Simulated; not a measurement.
This script makes an equation of state with a fit of CsHSO₃, space group R3m with the program through its Python package.

Script `run_eos.py`:
```python
"""Energy against volume for CsHSO3, with a fit."""

import dft as az
import numpy as np
from pymatgen.analysis.eos import EOS

SETTINGS = {
    "filling": "Fixed",
    "kgrid": (4, 4, 4),
}

VECTORS = np.array([
    [3.25124513, 1.87710725, 2.85820669],
    [-3.25124513, 1.87710725, 2.85820669],
    [0.0, -3.7542145, 2.85820669],
])
SITES = [
    ("Cs", (0.995686, 0.995686, 0.995686)),
    ("H", (0.597373, 0.597373, 0.597373)),
    ("S", (0.439247, 0.439247, 0.439247)),
    ("O", (0.51919, 0.140915, 0.51919)),
    ("O", (0.51919, 0.51919, 0.140915)),
    ("O", (0.140915, 0.51919, 0.51919)),
]


def crystal_on(cell):
    crystal = az.Crystal(lattice=az.Lattice.of(cell))
    for symbol, position in SITES:
        crystal = crystal.atom(symbol, position)
    return crystal


def main() -> None:
    # uniform scaling of the cell
    volumes, energies = [], []
    for scale in np.linspace(0.88, 1.12, 7):
        cell = VECTORS * scale ** (1 / 3)
        calculation = (
            crystal_on(cell).calculation()
            .occupations(SETTINGS["filling"])  # whole-number filling, right only where there is a gap
            .functional(az.Functional.LDA)
            .basis(35 * az.Ry)
            .kpoints(*SETTINGS["kgrid"])
        )
        report = calculation.run(threads=1).report
        volumes.append(abs(np.linalg.det(cell)) / len(SITES))
        energies.append(report["free_energy_ev"] / len(SITES))
        print(f"V = {volumes[-1]:8.4f} A^3/atom  F = {energies[-1]:.5f} eV/atom")

    for form in ["vinet", "birch_murnaghan"]:
        fit = EOS(eos_name=form).fit(volumes, energies)
        print(f"{form:18s} V0 {fit.v0:8.4f} A^3/atom  B0 {fit.b0_GPa:7.1f} GPa  B1 {fit.b1:5.2f}")


if __name__ == "__main__":
    main()
```

From its runs, with one value withheld:

| V (Å³/atom) | F less the lowest row shown (meV/atom) |
| --- | --- |
| 15.350 | ? |
| 16.048 | 6.97 |
| 16.746 | 0.00 |
| 17.443 | 8.80 |
| 18.141 | 30.18 |
| 18.839 | 61.54 |
| 19.537 | 100.82 |

What is the missing energy at 15.350 Å³ an atom?

A third-order Birch-Murnaghan fit, E = E0 + (9 V0 B0 / 16) [(t - 1)³ B' + (t - 1)² (6 - 4t)] with t = (V0/V)^(2/3), through the 6 rows shown gives V0 = 16.679 Å³, B0 = 88.2 GPa, B' = 4.49 and E0 = -0.08 meV. At V = 15.350 Å³, t = 1.05691, and the fit extrapolates to 33.83 meV. The run gave 33.73 meV, a miss of 0.10 meV.

What to keep in mind:
- Shape and fractional positions are held along the curve, so the bulk modulus is an upper value where they are free to relax, by a factor of two or more in layered or hydrogen-bonded cells.
- This cell is a computed structure, which may not be the phase found in nature.
- Run time: 25 s on 1 thread of Arm Neoverse V1, with other jobs on the host, peak memory 0.47 GiB.
